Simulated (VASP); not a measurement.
# Ru: core-level shifts with a core hole

Ru, slab, 20 atoms in the cell. LDA, core levels, final state with a core hole; PAW potentials Ru_pv (LDA set).

Element with the hole: Ru; Shell: 3d; Electrons taken from the shell: 0.25; Excited electron: removed; Cell repeated: 2 × 2 × 1.

## Input

INCAR:
```
SYSTEM = Ru
  GGA = CA
  PREC = Accurate
  ENCUT = 300
  EDIFF = 1E-5
  LREAL = Auto
  LASPH = .True.
  ALGO = Normal
  NELM = 120
  LWAVE = .False.
  LCHARG = .False.
  ISMEAR = 0
  SIGMA = 0.05
  ICORELEVEL = 2
  CLNT = 1
  CLN = 3
  CLL = 2
  CLZ = 0.25
  NBANDS = 158
  NELECT = 280.0
```

KPOINTS:
```
k-points
0
Gamma
  3 3 1
```

POSCAR.step1:
```
Ru
1.0
    5.4115986685      0.0000000000      0.0000000000
   -2.7057993342      4.6865819219      0.0000000000
    0.0000000000      0.0000000000     23.5638000000
Ru Ru
1 19
Direct
    0.1666666666      0.3333333333      0.5000000000
    0.1666666666      0.3333333333      0.3182848267
    0.1666666666      0.8333333333      0.3182848267
    0.6666666667      0.3333333333      0.3182848267
    0.6666666666      0.8333333333      0.3182848267
    0.3333333333      0.1666666667      0.4091424134
    0.3333333334      0.6666666667      0.4091424134
    0.8333333333      0.1666666667      0.4091424134
    0.8333333333      0.6666666667      0.4091424134
    0.1666666666      0.8333333333      0.5000000000
    0.6666666667      0.3333333333      0.5000000000
    0.6666666666      0.8333333333      0.5000000000
    0.3333333333      0.1666666667      0.5908575866
    0.3333333334      0.6666666667      0.5908575866
    0.8333333333      0.1666666667      0.5908575866
    0.8333333333      0.6666666667      0.5908575866
    0.1666666666      0.3333333333      0.6817151733
    0.1666666666      0.8333333333      0.6817151733
    0.6666666667      0.3333333333      0.6817151733
    0.6666666666      0.8333333333      0.6817151733
```

POSCAR.step2:
```
Ru
1.0
    5.4115986685      0.0000000000      0.0000000000
   -2.7057993342      4.6865819219      0.0000000000
    0.0000000000      0.0000000000     23.5638000000
Ru Ru
1 19
Direct
    0.3333333333      0.1666666667      0.4091424134
    0.1666666666      0.3333333333      0.3182848267
    0.1666666666      0.8333333333      0.3182848267
    0.6666666667      0.3333333333      0.3182848267
    0.6666666666      0.8333333333      0.3182848267
    0.3333333334      0.6666666667      0.4091424134
    0.8333333333      0.1666666667      0.4091424134
    0.8333333333      0.6666666667      0.4091424134
    0.1666666666      0.3333333333      0.5000000000
    0.1666666666      0.8333333333      0.5000000000
    0.6666666667      0.3333333333      0.5000000000
    0.6666666666      0.8333333333      0.5000000000
    0.3333333333      0.1666666667      0.5908575866
    0.3333333334      0.6666666667      0.5908575866
    0.8333333333      0.1666666667      0.5908575866
    0.8333333333      0.6666666667      0.5908575866
    0.1666666666      0.3333333333      0.6817151733
    0.1666666666      0.8333333333      0.6817151733
    0.6666666667      0.3333333333      0.6817151733
    0.6666666666      0.8333333333      0.6817151733
```

POSCAR.step3:
```
Ru
1.0
    5.4115986685      0.0000000000      0.0000000000
   -2.7057993342      4.6865819219      0.0000000000
    0.0000000000      0.0000000000     23.5638000000
Ru Ru
1 19
Direct
    0.1666666666      0.3333333333      0.3182848267
    0.1666666666      0.8333333333      0.3182848267
    0.6666666667      0.3333333333      0.3182848267
    0.6666666666      0.8333333333      0.3182848267
    0.3333333333      0.1666666667      0.4091424134
    0.3333333334      0.6666666667      0.4091424134
    0.8333333333      0.1666666667      0.4091424134
    0.8333333333      0.6666666667      0.4091424134
    0.1666666666      0.3333333333      0.5000000000
    0.1666666666      0.8333333333      0.5000000000
    0.6666666667      0.3333333333      0.5000000000
    0.6666666666      0.8333333333      0.5000000000
    0.3333333333      0.1666666667      0.5908575866
    0.3333333334      0.6666666667      0.5908575866
    0.8333333333      0.1666666667      0.5908575866
    0.8333333333      0.6666666667      0.5908575866
    0.1666666666      0.3333333333      0.6817151733
    0.1666666666      0.8333333333      0.6817151733
    0.6666666667      0.3333333333      0.6817151733
    0.6666666666      0.8333333333      0.6817151733
```

Commands (each step's output is kept before the next begins):
```
cat potpaw_LDA.64/Ru_pv/POTCAR potpaw_LDA.64/Ru_pv/POTCAR > POTCAR
cp POSCAR.step1 POSCAR
mpirun -np 4 vasp_std > vasp.out
rm WAVECAR CHG
cp POSCAR.step2 POSCAR
mpirun -np 4 vasp_std > vasp.out
rm WAVECAR CHG
cp POSCAR.step3 POSCAR
mpirun -np 4 vasp_std > vasp.out
```

## Result

Ru 3d binding energy by site (the hole sits on the first atom of each POSCAR):

| Site | Against the first (eV) |
|---|---|
| first atom of POSCAR.step1 | 0.00 |
| first atom of POSCAR.step2 | -0.01 |
| first atom of POSCAR.step3 | -0.44 |

VASP 6.6.1 took 384 s on 4 cores (Intel Xeon Platinum 8259CL @ 2.50GHz (Skylake/Cascade Lake)), a shared host.
